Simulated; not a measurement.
## How well the gap of TePb (Fm-3m) can be computed

The study climbs from cheap functionals to G0W0 on TePb (Fm-3m) and then asks what each convergence step is worth.

Method: density functionals, hybrids, G0W0, plane waves, PAW.

**What was measured.**

- Gap 0.19 eV: electronic band gap at 4 K; 4 K; bulk crystal (quoted in “Lattice Properties of PbX (X = S, Se, Te): Experimental Studies and ab initio Calculations Including Spin-Orbit Effects”, 2008, arxiv:0808.3152).

- Gap 0.37 eV: thermally activated gap from Seebeck maximum; Seebeck coefficient maximum; bulk crystal (Bridgman-grown p-type crystal, maximum near 450-500 K) (“Site-Specific Contributions to the Band Inversion in a Topological Crystalline Insulator”, 2015, arxiv:1506.06328).

- Gap 0.32 eV: direct gap at L; earlier experiment (Expt. column of Table 1); 300 K; bulk crystal (literature value) (quoted in “Electronic band structure of epitaxial PbTe (111) thin films observed by angle-resolved photoemission spectroscopy”, 2017, arxiv:1704.07516).

**1. Starting point**

The structure is cubic, space group Fm-3m (No. 225). The conventional cell has a = 6.462 Å, b = 6.462 Å, c = 6.462 Å, α = 90.00°, β = 90.00°, γ = 90.00°. Te has 6 Pb at 3.23 Å nearest. Pb has 6 Te at 3.23 Å nearest. Farther neighbours and most contacts between anions are not listed.

The cell and positions come from the Crystallography Open Database and are kept as given unless a step says otherwise. Spin-orbit coupling is left out unless a step names it. The default PAW set here is soft_2. Its files were made with PBE.

**2. PBE bands**

Levels along a band path, at the cheap level, show where the edges lie and whether the meshes to come will hold them.

This step: DFT, PBE, plane waves, PAW.

File input.yaml:

```yaml
crystal:
  lattice:
    - [0.0, 3.231, 3.231]
    - [3.231, 0.0, 3.231]
    - [3.231, 3.231, 0.0]
  atoms:
    - { symbol: Te, position: [0.5, 0.5, 0.5] }
    - { symbol: Pb, position: [0.0, 0.0, 0.0] }
kpoints:
  mp_grid: { grid: [6, 6, 6] }
  band_path:
    path:
      - [[0.0, 0.0, 0.0], [0.5, 0.0, 0.5], [0.625, 0.25, 0.625]]
      - [[0.375, 0.375, 0.75], [0.0, 0.0, 0.0], [0.5, 0.5, 0.5], [0.5, 0.25, 0.75], [0.5, 0.0, 0.5]]
    npoints: 10
hamiltonian:
  xc: pbe
scf:
  occupations: { method: fermi_dirac, width: 0.02 }
  n_extra_bands: 4
output:
  eigenvalues: true
  write_density: true
  write_potential: true
  elf: true
  volumetric_format: npy
```

Started as:

```
$ dft run input.yaml --threads 3 --pin off --max-ram 92160MiB --backend cuda --events-out ev --progress --plain --runs-dir out --devices 1 --max-vram 13GiB  # rebuilt from the run's record
```

Numbers of over 12 decimals in the logs are rounded to 6 here.

What it wrote:

```text
scf.n_extra_bands = 4 over 15 filled bands (N_el = 30.0): the run solves 19 bands
GPUs: using 1 of 1 available (devices: 1).
Engine: dft, x86_64-unknown-linux-gnu
Pseudopotentials: kind: paw
Pseudopotential: Te, paw, valence charge 16, recommended cutoff 420 eV (normal), Te.paw
Pseudopotential: Pb, paw, valence charge 14, recommended cutoff 420 eV (normal), Pb.paw
Functional definition: PBE
  parameter kappa = 0.804
  parameter beta = 0.066725
  exchange = pbe_x(kappa = kappa, mu = beta*pi^2/3)
  correlation = pbe_c(beta = beta)
device memory: the entry about to start is reckoned to put 0.9 GiB on a device that reports 26.7 GiB free (of which the cap on the GPU budget leaves the run 13.0 GiB)
GPU FFT provider: cuFFT
GPU libraries: cuBLAS 13.8.2, cuFFT 12.4.0, cuSOLVER 12.3.4
Crystal: 2 atoms, lattice volume = 67.459 Å³
Basis set: ecut = 420 eV, 1363 PW (Γ)
Bands: 19, of which v1, the nominal top of the filled ones, is band 15 counted from 1 (14 counted from 0)
Symmetry: 48 space group operations
Space group: Fm-3m (ITA 225), of the structure as read, at distance tolerance 4.1e-5 Å
k-points: 16 of 216
Non-local potential: Te, projectors of the file, l = 0: 2, l = 1: 2, l = 2: 2, l = 3: 2
Non-local potential: Pb, projectors of the file, l = 0: 2, l = 1: 2, l = 2: 2, l = 3: 2
PAW form: soft (Blöchl's): semilocal exchange-correlation on the pseudo side does not see the compensation charge
PAW one-centre angular grid: Te, 590 points (default); XC on 64 Gauss nodes
PAW one-centre angular grid: Pb, 590 points (default); XC on 64 Gauss nodes
Initial density: superposition of atomic densities (neutral atoms: chi_scale 0, normalization atom), corrected by the library's trained network
Initial wavefunctions: pseudopotential atomic-orbital guess
GPU buffer pool allocated for 32768 grid points (all kernels)
GPU transforms: local potential and band sums: pruned to the plane-wave sphere, on 30×32×32
Functional: x = pbe(κ = 0.804, μ = 0.219515), c = pbe(β = 0.066725)
SCF iter   1: F=—  HF=-18887.166401 eV  |F-HF|=—  |Δ(HF+E_count)|=         —  Δρ=4.71e-4  dr2=1.16e-4  ethr=1.77e-3  ⟨swp⟩=7.0  Hψ=1634  notcnv=0
preconditioner: auto → none  [insulator: Δε(μ)=0.728 eV  Ē_g=14.736 eV  σ=0.020 eV  W_gap=1.00  n_scr=14 (ndim 8)  ℏωp=20.2 eV  f_vac=0.014  D(μ)=0.00/eV (n_scr^D=0)  ε∞_Penn≈2.9]
SCF iter   2: F=—  HF=-18887.165007 eV  |F-HF|=—  |Δ(HF+E_count)|=   1.39e-3  Δρ=3.52e-4  dr2=5.58e-5  ethr=3.86e-7  ⟨swp⟩=3.1  Hψ=866  notcnv=0
SCF iter   3: F=—  HF=-18887.165150 eV  |F-HF|=—  |Δ(HF+E_count)|=   1.43e-4  Δρ=1.53e-4  dr2=7.90e-6  ethr=1.86e-7  ⟨swp⟩=2.3  Hψ=476  notcnv=0
SCF iter   4: F=—  HF=-18887.165170 eV  |F-HF|=—  |Δ(HF+E_count)|=   2.00e-5  Δρ=3.45e-5  dr2=7.29e-7  ethr=2.63e-8  ⟨swp⟩=2.9  Hψ=539  notcnv=0
SCF iter   5: F=—  HF=-18887.165171 eV  |F-HF|=—  |Δ(HF+E_count)|=   2.39e-7  Δρ=1.32e-5  dr2=1.01e-7  ethr=2.43e-9  ⟨swp⟩=2.0  Hψ=464  notcnv=0
SCF iter   6: F=-18887.165171 eV  HF=-18887.165171 eV  |F-HF|=6.70e-9  |Δ(HF+E_count)|=   5.07e-8  Δρ=3.71e-6  dr2=7.33e-9  ethr=3.33e-10  ⟨swp⟩=2.9  Hψ=1054  notcnv=0
SCF 1 converged in 6 iterations: F = -18887.165171 eV  dr2 = 7.33e-9
[...]
device memory: the entry about to start is reckoned to put 1.3 GiB on a device that reports 29.6 GiB free (of which the cap on the GPU budget leaves the run 13.0 GiB)
NSCF: frozen V_eff on 62 k-points, pencils in batches of 32, up to order 84
SCF converged after 6 iterations
Free energy (F): -18887.165171 eV
Harris-Foulkes:  -18887.165171 eV  (|F-HF|=6.70e-9)
Internal energy: -18887.165171 eV  (E = F + TS)
E sigma→0 (E₀):  -18887.165171 eV
Fermi energy:    9.070725 eV
--- Per-component energies (eV) ---
  E_band       = -316.491099
  E_kinetic    = 468.380374
  E_local      = -2385.416544  (includes V_loc(G=0)·N_el)
  E_nonlocal   = 39.815776
  E_hartree    = 1255.092790
  E_xc         = -345.575702
  E_vxc        = -237.128519  (∫ρ·V_xc dr)
  E_paw        = -15066.542553  (= ΣΔE_a)
  E_vpaw       = -712.324116  (= ΣTr[D̂ρ^β])
  E_aug_tail   = -0.000145  (compensation charges beyond the density's cutoff)
  E_ewald      = -2852.919164
  E_smearing   = -0.000000  (= −TS)
  E_closure    = -0.000000  (closes the sum)
  Σ components = -18887.165171   (vs F -18887.165171, Δ=0.00e0)
--- Band table (eV; the first three rows and the last of 16) ---
  k-point 0: bands = [... 11 lower, 3.1124, 7.3512, 7.3512, 7.3512, 12.7789, 12.7789, 12.7789, 14.5196]
  k-point 1: bands = [... 11 lower, 2.3821, 7.4228, 7.4228, 7.7439, 11.6014, 11.8434, 11.8434, 14.3704]
  k-point 2: bands = [... 11 lower, 0.9848, 7.6362, 7.6362, 8.3239, 10.1636, 10.5540, 10.5540, 15.3162]
  k-point 15: bands = [... 11 lower, 0.8886, 4.5360, 5.3554, 7.4440, 11.5006, 13.0305, 14.6908, 14.7422]
```

Run time: 3.5 s. Hardware: 1 × NVIDIA H100 80GB HBM3 (shared by 6 runs) with 3 threads of AMD EPYC 7R13 (Zen 3), shared host; peak memory 0.94 GiB.

This step gave:

```
filled bands         : 15
gap                  : 0.7302 eV
valence top at       : L
conduction bottom at : L
least direct gap     : 0.7302 eV
```

The gap is direct, at (0.500, 0.500, 0.500).

Electronic bands along the path, in eV, zero at the top of the highest nominally filled band:

```
    point  band 12  band 13  band 14  band 15  band 16  band 17  band 18  band 19
        Γ    -5.59    -1.35    -1.35    -1.35     4.07     4.07     4.07     5.81
  halfway    -6.84    -2.16    -2.16    -1.41     2.59     4.06     4.50     4.50
        X    -7.29    -4.50    -2.81    -2.81     3.29     5.47     5.47     6.70
  halfway    -7.51    -4.41    -2.68    -2.60     3.60     4.91     5.05     6.48
        U    -7.96    -4.12    -2.31    -2.08     3.57     3.78     5.13     5.94
jump to K    -7.96    -4.12    -2.31    -2.08     3.57     3.78     5.13     5.94
  halfway    -7.31    -2.47    -0.77    -0.14     1.33     1.64     4.23     6.12
        Γ    -5.59    -1.35    -1.35    -1.35     4.07     4.07     4.07     5.81
  halfway    -7.01    -1.19    -1.19    -0.66     2.12     2.45     2.45     5.96
        L    -8.58    -0.90    -0.90     0.00     0.73     1.27     1.27     8.38
  halfway    -8.32    -2.78    -2.57    -0.47     1.33     3.56     4.02     6.84
        W    -7.98    -3.79    -3.79    -0.36     1.67     5.22     5.22     6.85
  halfway    -7.65    -4.31    -3.14    -1.86     3.67     3.91     5.78     6.28
        X    -7.29    -4.50    -2.81    -2.81     3.29     5.47     5.47     6.70
```

The electronic bands as a text plot (rows in eV, shown from -8.0 to 4.4 only):

```
    4.1 |+++++++         +      +++++++++             ++     ++
    3.6 | +     ++++   ++++          +   +           ++       ++
    3.1 |           +++    +        +     ++         +       +  +
    2.6 |  +   +            +     ++       ++       +       +
    2.1 |   +++              ++  +          ++     ++
    1.6 |                      +++           ++++ ++  ++++++
    1.0 |                                      +++++++
    0.5 |                                        +
    0.0 |                       *              ****
   -0.5 |   ***                *****        ***    *********
   -1.0 | **                **** *****   ***********        *
   -1.5 |****  *           **     *********        **        *
   -2.1 |    ***         ***     *                  **        *
   -2.6 |       **********      *                    **        **
   -3.1 |        *           ***                       **    ***
   -3.6 |         **        *                           *****
   -4.1 |           *   ****                               ****
   -4.6 |            ***                                       **
   -5.2 |
   -5.7 |**                          *****
   -6.2 |  **                     ***     *
   -6.7 |    ***                 *         *
   -7.2 |       *******         *           **                 **
   -7.7 |              ****  ***              *          ******
         Γ           X  U|K            Γ         L        W     X
```

Electrostatic potential energy in the ac plane of the conventional cell at fractional y = 0.000, with atoms of Te and Pb within 0.2 Å of it. With pseudopotentials it is smooth inside the atoms' cores, unlike the true potential.

Values in eV, 10 rows by 16 columns, each cell a mean:
```
-26 -30  -9   7   9   2  -5  20  26   5  -4   8   9   1 -25 -29
 -8  -1   7  10  11  10   4  -2  -3   1   8  11  11   9   3  -6
  8   9  11  12  12  11  10   8   8   9  11  12  12  11  10   9
 -4  -3   6  10  11   8  -3 -16 -18  -9   5  10  11   8   0  -4
 34  13  -6   7   8  -1 -29 -25 -21 -31 -13   6   9   0  -2  30
 26   5  -4   8   9   1 -25 -29 -26 -30  -9   7   9   2  -5  20
 -3   1   8  11  11   9   3  -6  -8  -1   7  10  11  10   4  -2
  8   9  11  12  12  11  10   9   8   9  11  12  12  11  10   8
-18  -9   5  10  11   8   0  -4  -4  -3   6  10  11   8  -3 -16
-21 -31 -13   6   9   0  -2  30  34  13  -6   7   8  -1 -29 -25
```
Columns run along a (6.5 Å; values clipped at the 3rd and 97th percentile), rows up along c (6.5 Å), edges of the conventional cell, whose origin can differ from the input's. Atoms in or near the plane, at fractional coordinates: Te at (0.50, 0.00), Te at (0.00, 0.50), Pb at (0.00, 0.00), Pb at (0.50, 0.50).

ELF in the ac plane of the conventional cell at fractional y = 0.000, with atoms of Te and Pb within 0.2 Å of it. It is the smooth field of the valence electrons, not physical close to the nuclei.

Ten even steps from '_' (0.01) to '@' (0.63), each cell a mean:
```
__::**====@@%%++..__::##@@**==++==..
==++**====%%@@##++==**%%@@++--++**==
++++==::::**@@@@%%%%@@@@%%--::--++++
====--....--**%%@@@@%%##==....::--==
****==::....::====++==--......--++**
@@@@@@**::..::====++==--::..==%%@@@@
##%%@@@@==--==****++**++----##@@%%##
::==%%@@**==++++::::==**====%%@@**::
__::##@@**==++==____::++++++@@%%==__
__::##@@**==++==..__::**====@@%%++..
==**%%@@++--++**====++**====%%@@##++
%%@@@@%%--::--++++++++==::::**@@@@%%
@@%%##==....::--======--....--**%%@@
++==--......--++******==::....::====
++==--::..==%%@@@@@@@@@@**::..::====
++**++----##@@%%####%%@@@@==--==****
::==**====%%@@**::::==%%@@**==++++::
__::++++++@@%%==____::##@@**==++==__
```
Columns run along a (6.5 Å), rows up along c (6.5 Å), edges of the conventional cell, whose origin can differ from the input's. Atoms in or near the plane, at fractional coordinates: Te at (0.50, 0.00), Te at (0.00, 0.50), Pb at (0.00, 0.00), Pb at (0.50, 0.50).

**3. LDA**

A second semilocal functional shows how much of the gap hangs on that choice alone.

This step: DFT, LDA, plane waves, PAW.

input.yaml, the sections that differ from step 2:

```yaml
kpoints:
  mp_grid: { grid: [6, 6, 6] }
  band_path:
    path:
      - [0.0, 0.0, 0.0]
      - [0.5, 0.0, 0.5]
      - [0.625, 0.25, 0.625]
      - [0.375, 0.375, 0.75]
      - [0.5, 0.5, 0.5]
      - [0.5, 0.25, 0.75]
    npoints: 1
hamiltonian:
  xc: lda
scf:
  occupations: { method: fixed }
  n_extra_bands: 4
# crystal, output: as in step 2
```

What it wrote:

```text
[...]
GPUs: using 1 of 1 available (devices: 1).
[...]
GPU FFT provider: cuFFT
GPU libraries: cuBLAS 13.8.2, cuFFT 12.4.0, cuSOLVER 12.3.4
Crystal: 2 atoms, lattice volume = 67.459 Å³
Basis set: ecut = 420 eV, 1363 PW (Γ)
Bands: 19, of which v1, the nominal top of the filled ones, is band 15 counted from 1 (14 counted from 0)
Symmetry: 48 space group operations
[...]
k-points: 16 of 216
[...]
Fermi energy:    8.340626 eV
[...]
--- Band table (eV; the first three rows and the last of 16) ---
  k-point 0: bands = [... 11 lower, 2.6169, 7.0241, 7.0241, 7.0241, 12.3500, 12.3500, 12.3500, 14.2035]
  k-point 1: bands = [... 11 lower, 1.9134, 7.0979, 7.0979, 7.3922, 11.1759, 11.4400, 11.4400, 14.0058]
  k-point 2: bands = [... 11 lower, 0.5461, 7.3190, 7.3190, 7.9499, 9.7353, 10.1597, 10.1597, 14.9261]
  k-point 15: bands = [... 11 lower, 0.4422, 4.1930, 5.0167, 7.1012, 11.0900, 12.6732, 14.2728, 14.3140]
[key lines of the parts left out:]
SCF converged after 6 iterations
Free energy (F): -18430.256212 eV
```

The job ended after 3.8 s (1 × NVIDIA H100 80GB HBM3 (shared by 6 runs) with 3 threads; peak memory 0.91 GiB; 3.3 s of CPU time).

Numbers from this step:

| Property | Result |
| --- | --- |
| gap | 0.6505 eV |
| valence top at | L |
| conduction bottom at | L |
| least direct gap | 0.6505 eV |

The gap stands −0.08 eV against PBE.

**4. PBE+SOC**

The many-body steps leave out spin-orbit coupling, so its effect is taken from a two-component run, with twice the bands.

This step: DFT, PBE with spin-orbit coupling, plane waves, PAW.

input.yaml, the sections that differ from step 3:

```yaml
hamiltonian:
  xc: pbe
scf:
  occupations: { method: fermi_dirac, width: 0.02 }
  n_extra_bands: 8
magnetization:
  noncollinear: true
  spin_orbit: true
output:
  eigenvalues: true
# crystal, kpoints: as in step 3
```

What it wrote:

```text
[...]
GPUs: using 1 of 1 available (devices: 1).
[...]
non-collinear run that drives no moment, with spin-orbit: no starting moment large enough to seed its density (crystal.atoms[].spin), no starting occupations that ask for one, no magnetisation constraint and no magnetic field, so the semilocal B_xc is pinned to zero
[...]
GPU FFT provider: cuFFT
[...]
k-point 0: bands = [... 26 lower, 7.6415, 7.6415, 7.6415, 7.6415, 11.2639, 11.2639, 13.3964, 13.3964, ... 4 higher]
  k-point 1: bands = [... 26 lower, 7.6960, 7.6960, 7.9256, 7.9256, 10.5313, 10.5313, 12.1092, 12.1092, ... 4 higher]
  k-point 2: bands = [... 26 lower, 7.8654, 7.8654, 8.4020, 8.4020, 9.3676, 9.3676, 10.6384, 10.6384, ... 4 higher]
  k-point 15: bands = [... 26 lower, 5.2275, 5.2275, 7.4099, 7.4099, 11.2511, 11.2511, 13.0360, 13.0360, ... 4 higher]
[key lines of the parts left out:]
SCF converged after 9 iterations
Magnetization: |M| = 0.0000 μB,  M = (+0.0000, +0.0000, +0.0000) μB
Free energy (F): -18928.416519 eV
Fermi energy:    8.723302 eV
```

It took 4.1 s on 1 × NVIDIA H100 80GB HBM3 (shared by 6 runs) with 3 threads; peak memory 1.1 GiB; 6.5 s of CPU time.

This step gave:

```
gap                  : 0.09278 eV
valence top at       : L
conduction bottom at : L
least direct gap     : 0.09278 eV
```

The gap by band count is 0.09 eV. The coupling has all but closed it or inverted the bands, so the difference from PBE may be no measure of the shift.

**5. HSE06**

The screened hybrid is the usual rung above semilocal functionals: a quarter of exact exchange, cut off beyond a few ångström.

This step: DFT, HSE06, plane waves, PAW.

input.yaml, the sections that differ from step 4:

```yaml
kpoints:
  mp_grid: { grid: [4, 4, 4] }
  band_path:
    path:
      - [0.0, 0.0, 0.0]
      - [0.5, 0.0, 0.5]
      - [0.625, 0.25, 0.625]
      - [0.375, 0.375, 0.75]
      - [0.5, 0.5, 0.5]
      - [0.5, 0.25, 0.75]
    npoints: 1
hamiltonian:
  xc: hse06
scf:
  occupations: { method: fixed }
  n_extra_bands: 4
# crystal, output: as in step 4
# magnetization: removed
```

What it wrote:

```text
[...]
GPUs: using 1 of 1 available (devices: 1).
[...]
davidson cushion auto → on  (no smearing: the cushion is to keep the highest requested band from converging to the state above it; pin scf.eigensolver.cushion to override)
[...]
GPU FFT provider: cuFFT
GPU libraries: cuBLAS 13.8.2, cuFFT 12.4.0, cuSOLVER 12.3.4
Crystal: 2 atoms, lattice volume = 67.459 Å³
Basis set: ecut = 420 eV, 1363 PW (Γ)
[...]
E sigma→0 (E₀):  -18895.288631 eV
Fermi energy:    8.445074 eV
[...]
--- Band table (eV; the first three rows and the last of 8) ---
  k-point 0: bands = [... 11 lower, 2.5547, 6.8575, 6.8575, 6.8575, 13.1802, 13.1802, 13.1802, 14.8176]
  k-point 1: bands = [... 11 lower, 0.8521, 7.0345, 7.0345, 7.7378, 11.0220, 11.3508, 11.3508, 14.9918]
  k-point 2: bands = [... 11 lower, -0.9591, 7.3315, 7.3315, 8.4451, 9.5635, 10.0736, 10.0736, 17.5550]
  k-point 7: bands = [... 11 lower, -0.2244, 4.1605, 4.1605, 7.9742, 10.5501, 14.2922, 14.2922, 16.0705]
[key lines of the parts left out:]
Free energy (F): -18895.288631 eV
```

Run time: 7.6 s. Hardware: 1 × NVIDIA H100 80GB HBM3 (shared by 6 runs) with 3 threads; peak memory 1.1 GiB.

This step gave:

- gap: 1.118 eV
- valence top at: L
- conduction bottom at: L
- least direct gap: 1.118 eV

The gap stands +0.39 eV against PBE.

**6. PBE0**

PBE0 differs from HSE06 by long-range exchange, so the pair shows what that tail is worth.

This step: DFT, PBE0, plane waves, PAW.

Changes to input.yaml since step 5:

```diff
@@ -20,3 +20,3 @@
 hamiltonian:
-  xc: hse06
+  xc: pbe0
 scf:
@@ -26 +26,5 @@
   eigenvalues: true
+  write_density: true
+  write_potential: true
+  elf: true
+  volumetric_format: npy
```

What it wrote:

```text
[...]
GPUs: using 1 of 1 available (devices: 1).
[...]
GPU FFT provider: cuFFT
GPU libraries: cuBLAS 13.8.2, cuFFT 12.4.0, cuSOLVER 12.3.4
Crystal: 2 atoms, lattice volume = 67.459 Å³
Basis set: ecut = 420 eV, 1363 PW (Γ)
Bands: 19, of which v1, the nominal top of the filled ones, is band 15 counted from 1 (14 counted from 0)
Symmetry: 48 space group operations
[...]
k-points: 8 of 64
[...]
E sigma→0 (E₀):  -18891.379431 eV
Fermi energy:    8.149395 eV
[...]
--- Band table (eV; the first three rows and the last of 8) ---
  k-point 0: bands = [... 11 lower, 2.1717, 6.5031, 6.5031, 6.5031, 13.5604, 13.5604, 13.5604, 15.1681]
  k-point 1: bands = [... 11 lower, 0.4438, 6.7067, 6.7067, 7.4425, 11.3281, 11.6727, 11.6727, 15.3383]
  k-point 2: bands = [... 11 lower, -1.3872, 7.0144, 7.0144, 8.1494, 9.8517, 10.3711, 10.3711, 17.9210]
  k-point 7: bands = [... 11 lower, -0.6496, 3.7399, 3.7399, 7.6827, 10.8537, 14.6653, 14.6653, 16.4581]
[key lines of the parts left out:]
Free energy (F): -18891.379431 eV
```

The job ended after 11 s (1 × NVIDIA H100 80GB HBM3 (shared by 6 runs) with 3 threads; peak memory 1.1 GiB; 12 s of CPU time).

Numbers from this step:

| Quantity | Value |
| --- | --- |
| gap | 1.702 eV |
| valence top at | L |
| conduction bottom at | L |
| least direct gap | 1.702 eV |

The gap stands +0.97 eV against PBE.

[end of part 1 of 3]

[Paths, hosts, dates, memory and timing lines, banners, echoed tables and standing remarks are left out of the program output.]

[Logs are printed without paths, hosts, clocks, repeated set-up lines and the standing remarks that a program may print on its own settings, such as how far it seeks lower states.]

[Runs of the session that timed out or met a known fault of the program may be left out.]

[Cells called generated may have been cut or substituted from an entry of the Crystallography Open Database or the Materials Project.]

[Hosts, paths, dates, database ids (printed as entryN), source tags and the programs' standing remarks are cut or masked in the printed files.]
